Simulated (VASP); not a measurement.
Input of a VASP 6.6.1 run:

The input INCAR:

```
SYSTEM = Al
PREC = Accurate
ENCUT = 520
EDIFF = 1E-7
ISMEAR = 0
SIGMA = 0.15
LREAL = .False.
LASPH = .True.
NELM = 100
ALGO = Fast
ISIF = 2
LWAVE = .False.
LCHARG = .False.
GGA = PE
NBANDS = 8
```

The input KPOINTS:

```
regular mesh
0
Gamma
  24 24 24
  0 0 0
```

File POSCAR:

```
Al
1.0
   -2.3389449096      1.6706749354      1.6706749354
    1.6706749354     -2.3389449096      1.6706749354
    1.6706749354      1.6706749354     -2.3389449096
Al
1
Direct
    0.0000000000      0.0000000000      0.0000000000
```

Potentials or basis: VASP PAW PBE potentials, release 64 (Al).

Launch:

```sh
$ cat potpaw_PBE.64/Al/POTCAR > POTCAR
$ mpirun -np 1 vasp_std > vasp.out
```

Q: Estimate the pressure.

A: 104.8 GPa.

Q: Predict the band gap on the k mesh.

A: None (metal or under the smearing width).

Stress tensor (GPa, compression positive):
```
104.80 117.92 117.92
117.92 104.80 117.92
117.92 117.92 104.80
```

Caveat: the pressure on the cell as given is tens of GPa.

The PBE single point behind this took 4 min of wall time on one MPI rank of AMD EPYC 9R45 (Zen 5). The host was shared, so the time is rough.
